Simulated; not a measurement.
# TeWSe: equation of state

Aim: energy against volume of TeWSe in PBE, for its equilibrium volume and stiffness.

Everything below comes from runs of the program. Logs are shortened: lines on timing, memory, paths and dates and some standing lists are left out, and cuts for length are marked.

### Step 1. The structure

The cell holds a slab with vacuum, 6 atoms: a = 3.437 Å, b = 3.437 Å, c = 24.474 Å, α = 90.00°, β = 90.00°, γ = 120.00°.

### Step 2. Single point, PBE, 39.23 Å³/atom (volume scaled by 0.94)

The input, input.yaml:

```yaml
crystal:
  lattice:
    - [3.366939859, 0.0, 0.0]
    - [-1.6834699295, 2.915855451, 0.0]
    - [0.0, 0.0, 23.9745167913]
  atoms:
    - { symbol: W, position: [0.6666666667, 0.3333333333, 0.451419] }
    - { symbol: W, position: [0.3333333333, 0.6666666667, 0.150433] }
    - { symbol: Te, position: [0.3333333333, 0.6666666667, 0.375117] }
    - { symbol: Te, position: [0.3333333333, 0.6666666667, 0.527705] }
    - { symbol: Se, position: [0.6666666667, 0.3333333333, 0.217649] }
    - { symbol: Se, position: [0.6666666667, 0.3333333333, 0.083281] }
hamiltonian:
  xc: pbe
  pseudopotentials: { kind: paw }
kpoints:
  mp_grid: { grid: [9, 9, 2] }
scf:
  occupations: { method: fermi_dirac, width: 0.05 }
output:
  forces: true
  stress: true
  eigenvalues: true
```

Potentials or basis: built-in PAW.

The run is started by

```console
$ dft run input.yaml --threads 2 --pin off --max-ram 5120MiB --backend cpu --events-out ev --progress --plain --runs-dir out
```

What it wrote:

```text
Warning: RAYON_NUM_THREADS=2 ignored (pool sized by the plan → 2); use --threads N
Engine: dft, aarch64-unknown-linux-gnu
Pseudopotentials: kind: paw
Pseudopotential: W, paw, valence charge 14, recommended cutoff 420 eV (normal), W.paw
Pseudopotential: Te, paw, valence charge 16, recommended cutoff 420 eV (normal), Te.paw
Pseudopotential: Se, paw, valence charge 16, recommended cutoff 420 eV (normal), Se.paw
Functional definition: PBE
  parameter kappa = 0.804
  parameter beta = 0.06672455060314922
  exchange = pbe_x(kappa = kappa, mu = beta*pi^2/3)
  correlation = pbe_c(beta = beta)
Crystal: 6 atoms, lattice volume = 235.370 Å³
Basis set: ecut = 420 eV, 4617 PW (Γ), exchange–correlation on 48×48×324 points (8 copies of the dense FFT grid, shifted against one another)
Bands: 56, of which v1, the nominal top of the filled ones, is band 46 counted from 1 (45 counted from 0)
Symmetry: 6 space group operations
Space group: P3m1 (ITA 156), of the structure as read, at distance tolerance 6.2e-5 Å
k-points: 24 of 162 (time reversal used)
Non-local potential: W, projectors of the file, l = 0: 3, l = 1: 2, l = 2: 2, l = 3: 1
Non-local potential: Te, projectors of the file, l = 0: 2, l = 1: 2, l = 2: 2, l = 3: 2
Non-local potential: Se, projectors of the file, l = 0: 2, l = 1: 2, l = 2: 3, l = 3: 1
PAW form: soft (Blöchl's): semilocal exchange-correlation on the pseudo side does not see the compensation charge
PAW one-centre angular grid: W, 590 points (default); XC on 64 Gauss nodes
PAW one-centre angular grid: Te, 590 points (default); XC on 64 Gauss nodes
PAW one-centre angular grid: Se, 590 points (default); XC on 64 Gauss nodes
Initial density: superposition of atomic densities (neutral atoms: chi_scale 0, normalization atom), corrected by the library's trained network
Initial wavefunctions: pseudopotential atomic-orbital guess
Functional: x = pbe(κ = 0.804, μ = 0.2195149727645171), c = pbe(β = 0.06672455060314922)
SCF iter   1: F=—  HF=-45669.239705 eV  |F-HF|=—  |Δ(HF+E_count)|=         —  Δρ=3.80e-3  dr2=7.94e-2  ethr=1.77e-3  ⟨swp⟩=10.4  Hψ=5991  notcnv=0
preconditioner: auto → Resta (q_TF=auto, 2.333 Å⁻¹)  ε∞=4.0  [insulator: Δε(μ)=1.120 eV  Ē_g=8.422 eV  σ=0.050 eV  W_gap=1.00  n_scr=58 (ndim 8)  ℏωp=14.5 eV  f_vac=0.428  D(μ)=0.00/eV (n_scr^D=0)  ε∞_Penn≈4.0  vacuum switching on, ρ_ref=5.1e-3 e/Å³]
SCF iter   2: F=—  HF=-45669.238369 eV  |F-HF|=—  |Δ(HF+E_count)|=   1.34e-3  Δρ=2.27e-3  dr2=2.66e-2  ethr=8.64e-5  ⟨swp⟩=2.5  Hψ=2071  notcnv=0  defer=78
SCF iter   3: F=—  HF=-45669.238118 eV  |F-HF|=—  |Δ(HF+E_count)|=   2.51e-4  Δρ=1.28e-3  dr2=7.92e-3  ethr=2.89e-5  ⟨swp⟩=2.0  Hψ=1706  notcnv=0  defer=30
automatic band count: iteration 3 solves 54 bands in place of 56: the levels show a gap, and the empty bands left out lie too high to hold charge; the band table lists the bands solved (type scf.n_extra_bands for more)
SCF iter   4: F=—  HF=-45669.238440 eV  |F-HF|=—  |Δ(HF+E_count)|=   3.21e-4  Δρ=4.86e-4  dr2=1.38e-3  ethr=8.61e-6  ⟨swp⟩=2.1  Hψ=1525  notcnv=0  defer=30
SCF iter   5: F=—  HF=-45669.238460 eV  |F-HF|=—  |Δ(HF+E_count)|=   2.07e-5  Δρ=1.73e-4  dr2=2.53e-4  ethr=1.50e-6  ⟨swp⟩=2.1  Hψ=1665  notcnv=0  defer=30
SCF iter   6: F=—  HF=-45669.238442 eV  |F-HF|=—  |Δ(HF+E_count)|=   1.85e-5  Δρ=6.35e-5  dr2=2.59e-5  ethr=2.75e-7  ⟨swp⟩=2.1  Hψ=1620  notcnv=0  defer=30
SCF iter   7: F=—  HF=-45669.238482 eV  |F-HF|=—  |Δ(HF+E_count)|=   4.02e-5  Δρ=3.40e-5  dr2=6.90e-6  ethr=2.81e-8  ⟨swp⟩=2.5  Hψ=1677  notcnv=0  defer=30
SCF iter   8: F=—  HF=-45669.238482 eV  |F-HF|=—  |Δ(HF+E_count)|=   5.16e-8  Δρ=1.39e-5  dr2=6.12e-7  ethr=7.50e-9  ⟨swp⟩=2.0  Hψ=1626  notcnv=0  defer=30
SCF iter   9: F=-45669.238483 eV  HF=-45669.238483 eV  |F-HF|=7.06e-8  |Δ(HF+E_count)|=   4.79e-7  Δρ=3.94e-6  dr2=5.53e-8  ethr=1.09e-10  ⟨swp⟩=8.4  Hψ=6448  notcnv=0
SCF 1 converged in 9 iterations: F = -45669.238483 eV  dr2 = 5.53e-8
SCF converged after 9 iterations
Free energy (F): -45669.238483 eV
Harris-Foulkes:  -45669.238483 eV  (|F-HF|=7.06e-8)
Internal energy: -45669.238436 eV  (E = F + TS)
E sigma→0 (E₀):  -45669.238459 eV
Entropy (-TS):   -0.000047 eV (-0.008 meV/atom)
Fermi energy:    5.871544 eV
--- Per-component energies (eV) ---
  E_band       = -2132.537503
  E_kinetic    = 1508.575926
  E_local      = -69331.048166  (includes V_loc(G=0)·N_el)
  E_nonlocal   = -1807.722741
  E_hartree    = 34480.099272
  E_xc         = -994.586201
  E_vxc        = -887.324785  (∫ρ·V_xc dr)
  E_paw        = -30274.448683  (= ΣΔE_a)
  E_vpaw       = -575.193300  (= ΣTr[D̂ρ^β])
  E_aug_tail   = -0.001669  (compensation charges beyond the density's cutoff)
  E_ewald      = 20749.893825
  E_smearing   = -0.000047  (= −TS)
  E_closure    = -0.000000  (closes the sum)
  Σ components = -45669.238483   (vs F -45669.238483, Δ=0.00e0)
--- Forces (eV/Å), atoms counted from 1 ---
  atom   1  W      0.00000000     0.00000000     0.00953539
  atom   2  W      0.00000000    -0.00000000     0.00357105
  atom   3  Te    -0.00000000    -0.00000000    -1.00671042
  atom   4  Te     0.00000000    -0.00000000     1.02164025
  atom   5  Se     0.00000000     0.00000000     0.89396911
  atom   6  Se    -0.00000000     0.00000000    -0.92208319
  max |Σ_I F_I| component: 7.78e-5 eV/Å
--- Stress (GPa, compression-positive) ---
        3.987466       0.000000      -0.000000
        0.000000       3.987466      -0.000000
       -0.000000      -0.000000       4.636747
  P = ⅓ Tr σ = 4.2039 GPa (42.039 kbar)
--- Band table (eV; the first three rows and the last of 24) ---
  k-point 0: bands = ["-69.0120", "-68.0815", "-42.5447", "-42.5447", "-42.5378", "-42.5378", "-42.5077", "-42.5077", "-42.4986", "-42.4986", "-42.4918", "-42.4814", "-33.2615", "-33.2112", "-33.2112", "-32.4690", "-32.3231", "-32.3231", "-31.1443", "-31.1443", "-31.1273", "-31.1273", "-31.0712", "-31.0712", "-31.0672", "-31.0583", "-31.0463", "-31.0463", "-9.7663", "-8.3481", "-8.1659", "-6.9642", "-1.1392", "-0.5890", "2.2849", "2.2849", "2.6818", "3.4545", "3.4545", "3.4697", "3.8858", "3.8858", "4.5475", "4.9124", "4.9124", "5.1213", "7.8046", "7.8046", "8.1081", "8.1081", "9.2944", "9.2944", "9.2980", "9.5772"]
  k-point 1: bands = ["-69.0120", "-68.0815", "-42.5447", "-42.5447", "-42.5378", "-42.5378", "-42.5077", "-42.5077", "-42.4986", "-42.4986", "-42.4918", "-42.4814", "-33.2615", "-33.2112", "-33.2112", "-32.4690", "-32.3231", "-32.3231", "-31.1443", "-31.1443", "-31.1273", "-31.1273", "-31.0712", "-31.0712", "-31.0672", "-31.0583", "-31.0463", "-31.0463", "-9.7663", "-8.3481", "-8.1659", "-6.9642", "-1.1392", "-0.5890", "2.2848", "2.2848", "2.6818", "3.4545", "3.4545", "3.4697", "3.8858", "3.8858", "4.5475", "4.9124", "4.9124", "5.1213", "7.8046", "7.8046", "8.1081", "8.1081", "9.2944", "9.2944", "9.3224", "9.5229"]
  k-point 2: bands = ["-69.0112", "-68.0807", "-42.5447", "-42.5443", "-42.5378", "-42.5374", "-42.5078", "-42.5077", "-42.4987", "-42.4986", "-42.4916", "-42.4812", "-33.2568", "-33.2336", "-33.2164", "-32.4732", "-32.3420", "-32.3288", "-31.1407", "-31.1402", "-31.1293", "-31.1247", "-31.0717", "-31.0674", "-31.0656", "-31.0560", "-31.0481", "-31.0443", "-9.5961", "-8.2704", "-7.9524", "-6.8188", "-0.9246", "-0.3484", "1.7927", "2.3783", "2.4511", "2.9261", "3.1781", "3.3858", "3.7992", "4.0724", "4.5762", "4.6244", "4.7513", "5.0043", "7.5105", "7.5919", "7.8802", "8.1218", "8.4750", "8.6290", "9.1612", "9.4791"]
  k-point 23: bands = ["-69.0037", "-68.0733", "-42.5430", "-42.5424", "-42.5361", "-42.5356", "-42.5091", "-42.5083", "-42.4998", "-42.4993", "-42.4900", "-42.4796", "-33.3553", "-33.3286", "-33.2160", "-32.5067", "-32.4521", "-32.4310", "-31.1258", "-31.1237", "-31.1210", "-31.1072", "-31.0817", "-31.0808", "-31.0373", "-31.0319", "-31.0293", "-31.0110", "-7.7146", "-7.4463", "-4.9495", "-4.8701", "-0.3624", "-0.2446", "0.0919", "0.2560", "0.6399", "1.0276", "1.1539", "1.8034", "1.9137", "2.3128", "2.8621", "3.4267", "4.9145", "5.5152", "6.2107", "7.1629", "7.3690", "8.1342", "8.4186", "8.8178", "9.5658", "10.0133"]
```

Wall time 14 s (2 threads of Arm Neoverse V1, shared host); peak memory 0.61 GiB.

What came out:

```yaml
Free_energy: -45669.2385 eV
Largest_force: 1.022 eV/Å
Band_gap_on_the_k_mesh: 0.70 eV, direct
```

Caveat: odd divisions of the mesh miss points on the zone boundary, where band edges often lie, so the gap on the mesh can be too wide; spin-orbit coupling is left out, which moves the levels of the heavy elements.

### Step 3. Single point, PBE, 40.06 Å³/atom (volume scaled by 0.96)

input.yaml: that of step 2 with these lines changed.

```diff
@@ -2,5 +2,5 @@
   lattice:
-    - [3.366939859, 0.0, 0.0]
-    - [-1.6834699295, 2.915855451, 0.0]
-    - [0.0, 0.0, 23.9745167913]
+    - [3.3906514843, 0.0, 0.0]
+    - [-1.6953257422, 2.9363903209, 0.0]
+    - [0.0, 0.0, 24.1433569794]
   atoms:
```

Potentials or basis: built-in PAW.

The run is started by

```console
$ dft run input.yaml --threads 2 --pin off --max-ram 5120MiB --backend cpu --events-out ev --progress --plain --runs-dir out
```

Run time: 14 s. Hardware: 2 threads of Arm Neoverse V1, shared host; peak memory 0.61 GiB.

Results (log left out):

```yaml
Free_energy: -45669.3436 eV
Largest_force: 0.635 eV/Å
Band_gap_on_the_k_mesh: 0.65 eV, direct
```

Caveat: odd divisions of the mesh miss points on the zone boundary, where band edges often lie, so the gap on the mesh can be too wide; spin-orbit coupling is left out, which moves the levels of the heavy elements.

### Step 4. Single point, PBE, 40.90 Å³/atom (volume scaled by 0.98)

input.yaml: that of step 3 with these lines changed.

```diff
@@ -2,5 +2,5 @@
   lattice:
-    - [3.3906514843, 0.0, 0.0]
-    - [-1.6953257422, 2.9363903209, 0.0]
-    - [0.0, 0.0, 24.1433569794]
+    - [3.4140360266, 0.0, 0.0]
+    - [-1.7070180133, 2.9566419286, 0.0]
+    - [0.0, 0.0, 24.3098681514]
   atoms:
```

The run is started by

```console
$ dft run input.yaml --threads 2 --pin off --max-ram 5120MiB --backend cpu --events-out ev --progress --plain --runs-dir out
```

Wall time 15 s (2 threads of Arm Neoverse V1, shared host); peak memory 0.62 GiB.

It converged, with:

```
Free energy            : -45669.4000 eV
Largest force          : 0.279 eV/Å
Band gap on the k mesh : 0.60 eV, direct
```

Caveat: odd divisions of the mesh miss points on the zone boundary, where band edges often lie, so the gap on the mesh can be too wide; spin-orbit coupling is left out, which moves the levels of the heavy elements.

### Step 5. Single point, PBE, 41.73 Å³/atom

input.yaml: that of step 4 with these lines changed.

```diff
@@ -2,5 +2,5 @@
   lattice:
-    - [3.4140360266, 0.0, 0.0]
-    - [-1.7070180133, 2.9566419286, 0.0]
-    - [0.0, 0.0, 24.3098681514]
+    - [3.4371045374, 0.0, 0.0]
+    - [-1.7185522687, 2.9766198449, 0.0]
+    - [0.0, 0.0, 24.474129]
   atoms:
@@ -23 +23,5 @@
   eigenvalues: true
+  write_density: true
+  write_potential: true
+  elf: true
+  volumetric_format: npy
```

The run is started by

```console
$ dft run input.yaml --threads 2 --pin off --max-ram 5120MiB --backend cpu --events-out ev --progress --plain --runs-dir out
```

It took 22 s on 2 threads of Arm Neoverse V1, shared host; peak memory 0.65 GiB.

Results (log left out):

| Item | Value |
| --- | --- |
| Free energy | -45669.4127 eV |
| Largest force | 0.120 eV/Å |
| Band gap on the k mesh | 0.56 eV, direct |

Caveat: odd divisions of the mesh miss points on the zone boundary, where band edges often lie, so the gap on the mesh can be too wide; spin-orbit coupling is left out, which moves the levels of the heavy elements.

### Step 6. Single point, PBE, 42.57 Å³/atom (volume scaled by 1.02)

input.yaml: that of step 5 with these lines changed.

```diff
@@ -2,5 +2,5 @@
   lattice:
-    - [3.4371045374, 0.0, 0.0]
-    - [-1.7185522687, 2.9766198449, 0.0]
-    - [0.0, 0.0, 24.474129]
+    - [3.4598674825, 0.0, 0.0]
+    - [-1.7299337412, 2.9963331336, 0.0]
+    - [0.0, 0.0, 24.6362140481]
   atoms:
```

Potentials or basis: built-in PAW.

The run is started by

```console
$ dft run input.yaml --threads 2 --pin off --max-ram 5120MiB --backend cpu --events-out ev --progress --plain --runs-dir out
```

Run time: 23 s. Hardware: 2 threads of Arm Neoverse V1, shared host; peak memory 0.66 GiB.

It converged, with:

* Free energy: -45669.3862 eV
* Largest force: 0.408 eV/Å
* Band gap on the k mesh: 0.52 eV, direct

Caveat: odd divisions of the mesh miss points on the zone boundary, where band edges often lie, so the gap on the mesh can be too wide; spin-orbit coupling is left out, which moves the levels of the heavy elements.

### Step 7. Single point, PBE, 43.40 Å³/atom (volume scaled by 1.04)

input.yaml: that of step 6 with these lines changed.

```diff
@@ -2,5 +2,5 @@
   lattice:
-    - [3.4598674825, 0.0, 0.0]
-    - [-1.7299337412, 2.9963331336, 0.0]
-    - [0.0, 0.0, 24.6362140481]
+    - [3.482334784, 0.0, 0.0]
+    - [-1.741167392, 3.0157903875, 0.0]
+    - [0.0, 0.0, 24.7961939467]
   atoms:
@@ -23,5 +23 @@
   eigenvalues: true
-  write_density: true
-  write_potential: true
-  elf: true
-  volumetric_format: npy
```

The run is started by

```console
$ dft run input.yaml --threads 2 --pin off --max-ram 5120MiB --backend cpu --events-out ev --progress --plain --runs-dir out
```

It took 17 s on 2 threads of Arm Neoverse V1, shared host; peak memory 0.64 GiB.

It converged, with:

| Item | Value |
| --- | --- |
| Free energy | -45669.3247 eV |
| Largest force | 0.673 eV/Å |
| Band gap on the k mesh | 0.48 eV, direct |

Caveat: odd divisions of the mesh miss points on the zone boundary, where band edges often lie, so the gap on the mesh can be too wide; spin-orbit coupling is left out, which moves the levels of the heavy elements.

### Step 8. Single point, PBE, 44.24 Å³/atom (volume scaled by 1.06)

input.yaml: that of step 7 with these lines changed.

```diff
@@ -2,5 +2,5 @@
   lattice:
-    - [3.482334784, 0.0, 0.0]
-    - [-1.741167392, 3.0157903875, 0.0]
-    - [0.0, 0.0, 24.7961939467]
+    - [3.5045158583, 0.0, 0.0]
+    - [-1.7522579292, 3.0349997613, 0.0]
+    - [0.0, 0.0, 24.954135746]
   atoms:
```

The run is started by

```console
$ dft run input.yaml --threads 2 --pin off --max-ram 5120MiB --backend cpu --events-out ev --progress --plain --runs-dir out
```

Wall time 17 s (2 threads of Arm Neoverse V1, shared host); peak memory 0.65 GiB.

It converged, with:

```
Free energy            : -45669.2318 eV
Largest force          : 0.918 eV/Å
Band gap on the k mesh : 0.45 eV, direct
```

Caveat: odd divisions of the mesh miss points on the zone boundary, where band edges often lie, so the gap on the mesh can be too wide; spin-orbit coupling is left out, which moves the levels of the heavy elements.

### Step 9. Equation of state, PBE

Potentials or basis: built-in PAW.

No new run: the results of the series are fitted here.

Results:

```yaml
Equilibrium_volume: 41.57 Å³/atom
Bulk_modulus_at_fixed_shape_and_positions: 64 GPa
Pressure_derivative_of_the_bulk_modulus: 4.5
```

Energy against volume, from the lowest point:
| volume (Å³/atom) | energy (meV/atom) |
| --- | --- |
| 39.228 | 29.03 |
| 40.063 | 11.50 |
| 40.898 | 2.11 |
| 41.732 | 0.00 |
| 42.567 | 4.41 |
| 43.402 | 14.66 |
| 44.236 | 30.14 |

Caveat: the cell was scaled at fixed shape and fractional positions, which overstates the stiffness of a crystal with free parameters, most of all of layers and chains. The run has no spin-orbit coupling, so splittings on Te, W are missing.
